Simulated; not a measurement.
Space group Pm-3m (No. 221). a = 2.566 Å, b = 2.566 Å, c = 2.566 Å, α = 90.00°, β = 90.00°, γ = 90.00°
```tsv
atom	site	symmetry	x	y	z
Be	1a	m-3m	0.0000	0.0000	0.0000
Co	1b	m-3m	0.5000	0.5000	0.5000
```

Equation of state of this BeCo structure (not necessarily the ground state), with shape and atoms relaxed at each volume where symmetry leaves them free. It has no gap at any of these volumes. Level of theory: DFT PBEsol, scalar-relativistic, plane waves, PAW.

Settings: cutoff 420 eV, Γ-centred mesh 16×16×16 on the computed 2-atom cell, Gaussian smearing of 0.10 eV; collinear spin.

```
V (Å³/atom) E − E(largest V) (meV/atom) P (GPa)
      7.433                        53.38    35.58
      7.687                         6.04    24.53
      7.940                       -25.11    15.08
      8.193                       -42.40     6.99
      8.447                       -47.82     0.05
      8.700                       -43.05    -5.91
      8.954                       -29.52   -11.01
      9.291                         0.00   -16.70
```

Fit a third-order Birch–Murnaghan equation to E(V).

V0 = 8.45 Å³/atom, B0 = 214 GPa, B0' = 4.1.

Wall time of the runs with 2 atoms in the input, where recorded: PBEsol single point (4 runs), 9.2 to 10 s each; PBEsol cell relaxation, 22 s. They ran on one thread of Arm Neoverse V1. Each time covers all that its run computed. The hosts were shared, and the program was a development build.
